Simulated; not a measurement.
Space group F-43m (No. 216). a = 6.072 Å, b = 6.072 Å, c = 6.072 Å, α = 90.00°, β = 90.00°, γ = 90.00°
```json
{"atom": "Be", "site": "16e", "symmetry": ".3m", "x": "0.1247", "y": "0.3753", "z": "0.1247"}
{"atom": "Be", "site": "4d", "symmetry": "-43m", "x": "0.2500", "y": "0.2500", "z": "0.7500"}
{"atom": "Au", "site": "4a", "symmetry": "-43m", "x": "0.0000", "y": "0.0000", "z": "0.0000"}
```

Equation of state of this Be$_{5}$Au structure (not necessarily the ground state), with shape and atoms relaxed at each volume where symmetry leaves them free. It has no gap at any of these volumes. Computed with an electronic-structure code, DFT PBEsol, scalar-relativistic, plane waves, PAW.

Settings: cutoff 420 eV, Γ-centred mesh 10×10×10 on the computed 6-atom cell, Gaussian smearing of 0.10 eV; no spin polarisation.

```
V (Å³/atom) E − E(largest V) (meV/atom) P (GPa)
      8.209                        39.08    23.92
      8.489                         3.91    16.54
      8.769                       -19.29    10.19
      9.049                       -32.20     4.72
      9.329                       -36.25     0.01
      9.609                       -32.63    -4.06
      9.888                       -22.39    -7.57
     10.262                         0.00   -11.52
```

Task: Fit a third-order Birch–Murnaghan equation to E(V).

Result: V0 = 9.33 Å³/atom, B0 = 146 GPa, B0' = 3.9.

Spin-orbit coupling is left out, which matters for the bands of heavy elements.

Wall time of the runs with 6 atoms in the input, where recorded: PBEsol relaxation (7 runs), 11 to 13 s each on one thread of Arm Neoverse V1; PBEsol cell relaxation, 20 s on one thread of Arm Neoverse V2. Launch command: `dft run input.yaml --threads 1 --pin off --max-ram 2560MiB --backend cpu --events-out ev --progress --plain --runs-dir out`. Each time covers all that its run computed. The hosts were shared, and the program was a development build.
